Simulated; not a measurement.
**Structures of InSb$_{3}$: which is lowest?**

Plane-wave DFT with scalar-relativistic PAW potentials, cutoff 500 eV, Γ-centred meshes chosen by cell and gap, Gaussian smearing with energies taken to zero width. Every cell was relaxed (cell and atoms) in a run of its own, within the symmetry of its start. Functional: r2SCAN.

Relaxed structures (starts from databases or built by putting these elements on another compound's sites):
A. Pm-3m, 4 atoms in the computed cell, a = 4.791 Å; sites (symmetry × multiplicity) In m-3m × 1, Sb 4/mm.m × 3; start: database
B. Pm-3n, 8 atoms in the computed cell, a = 6.049 Å; sites (symmetry × multiplicity) In m-3. × 2, Sb -4m.2 × 6; start: built
C. Fm-3m, 4 atoms in the computed cell, a = 7.545 Å; sites (symmetry × multiplicity) In m-3m × 4, Sb -43m × 8 + m-3m × 4; start: database
D. R-3m, 8 atoms in the computed cell, a = 8.656 Å, c = 11.139 Å; sites (symmetry × multiplicity) In 3m × 6, Sb .m × 18; start: built

Q: Rank them by energy. Could pressure change the order?

A:
```csv
structure,group,E − E(lowest) (meV/atom),V (Å³/atom),gap on mesh (eV)
D,R-3m,0.0,30.12,0.00
C,Fm-3m,279,26.84,0.00
A,Pm-3m,308,27.48,0.00
B,Pm-3n,433,27.67,0.00
```

D is lowest, 279 meV/atom under C. C is denser by 3.27 Å³/atom, so pressure favours it: ΔE/ΔV, with ΔE in eV and 1 eV/Å³ = 160.2 GPa, gives about 14 GPa for equal enthalpy if both cells were rigid, a rough figure since the two compress differently. Other structures may lie lower than all of these, and vibrations aren't counted.

Spin-orbit coupling is left out, which matters for the bands of heavy elements.

Timing: 4 timed runs behind this (r2SCAN cell relaxation; inputs of 4 to 8 atoms) took 79 s to 8.7 min of wall time each, on 1 to 2 threads of various AMD EPYC and Intel Xeon processors. Launch command of the longest: `dft run input.yaml --threads 2 --pin off --max-ram 5120MiB --backend cpu --events-out ev --progress --plain --runs-dir out`. The hosts were shared, and the program was a development build.
